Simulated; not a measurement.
TaNi3:

```xyz
4
Lattice="-1.8135 1.8135 3.7275 1.8135 -1.8135 3.7275 1.8135 1.8135 -3.7275" Properties=species:S:1:pos:R:3 pbc="T T T"
Ta    0.0000    0.0000    0.0000
Ni    0.0000    0.0000    3.7275
Ni    1.8135    0.0000    1.8638
Ni    0.0000    1.8135    1.8638
```

Base run:

* Program: an electronic-structure code
* Functional: PBEsol
* Potentials or basis: built-in PAW
* Cutoff: 420 eV (not typed: the program's choice for these potentials)
* k mesh: 9 × 9 × 9
* Occupations: fermi-dirac, width 0.05 eV
* Spin: collinear spin, ferromagnetic start
* Starting moments: [0.0, 0.5, 0.5, 0.5] μB
* Fixed moment: 1.5 μB

Its results: pressure -4.4 GPa; site moments Ta +0.19; Ni +0.40, +0.36 μB.

Q: The run is repeated on the same cell with these changes: fixed moment from 1.5 μB to 3 μB; moments at the start from [0.0, 0.5, 0.5, 0.5] to [0.0, 1.0, 1.0, 1.0]. What comes out?

A: Pressure 0.6 GPa; site moments Ta +0.37; Ni +0.84, +0.73 μB.

Caveats: the total moment is fixed, so each spin has its own Fermi level; the PAW data sets come from PBE, with cores solved anew for the run's functional, which leaves a small shift of forces and pressure; the thresholds are loose for stress.

Of two timed runs behind this (PBEsol single point; inputs of 4 atoms), the shorter took 10 s of wall time and the longer 11 s, on 2 threads of Arm Neoverse V2. Launch command: `dft run input.yaml --threads 2 --pin off --max-ram 5632MiB --backend cpu --events-out ev --progress --plain --runs-dir out`. The hosts were shared with other jobs. The program was a development build.
